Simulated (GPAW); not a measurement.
Runs of GPAW 26.7.0 on HgS. It takes space group F-43m (No. 216, cubic). Conventional cell: a = 5.852 Å, b = 5.852 Å, c = 5.852 Å, α = 90.00°, β = 90.00°, γ = 90.00°. Hg (site symmetry -43m) has 4 S at 2.53 Å as nearest neighbours. Around S (site symmetry -43m) lie 4 Hg at 2.53 Å. Measurements of this composition are mostly on another form, of space group No. 152.

```tsv
task	level	potentials or basis	cell	k mesh	cutoff (eV)	smearing	maxiter	fermi k mesh	convergence	supercell	supercell k mesh	other keys	mesh quality	gap on the mesh (eV)	pressure (GPa)
Fermi surface	PBEsol+D3(BJ)	PAW data sets generated in the run's folder for this functional, pw	as given	4 × 4 × 4	510	fermi-dirac 0.01 eV	150	6 × 6 × 6	-	-	-	-	coarse	none	-0.2
phonons	PBE+D3	GPAW PAW data sets (gpaw-data 1.2.1), newer versions, pw	relaxed	8 × 8 × 8	510	fermi-dirac 0.05 eV	150	-	density=1e-06 eigenstates=1e-09	1 × 1 × 1	8 × 8 × 8	-	not flagged	none	0.0
density of states	LDA	the program's PAW data sets (release 1.2.1) made for this functional, newer versions, pw	as given	4 × 4 × 4	510	fermi-dirac 0.01 eV	150	-	-	-	-	-	coarse	none	(a)
Fermi surface	optB88-vdW	GPAW PAW data sets (gpaw-data 1.2.1), newer versions, pw	as given	8 × 8 × 8	600	fermi-dirac 0.05 eV	75	12 × 12 × 12	-	-	-	several, not listed	not flagged	none	-
```

Alike in all rows: no spin polarisation.

**Question.** Fill in the values left out.

**Answer.** (a) -0.6.

Caveats: some runs use coarse meshes; the cutoff is short for stress and forces, so pressures can be off by a GPa or more (some runs); pairwise dispersion overbinds metals, which lowers pressure and volume (some runs); the PAW data sets were made with another functional, which shifts forces and pressure a little (some runs).

A k mesh can miss the band edges, and the runs leave out spin-orbit coupling on Hg.

A gap of «none» marks a metal or a gap under the smearing width.

Time and hardware: 4 timed runs behind this took 11 s to 3.7 min of wall time each, on one thread of Arm Neoverse V1 or Arm Neoverse V2. Among them: PBE+D3 phonon run, 3.7 min. The hosts were shared with other jobs, which can slow a run.
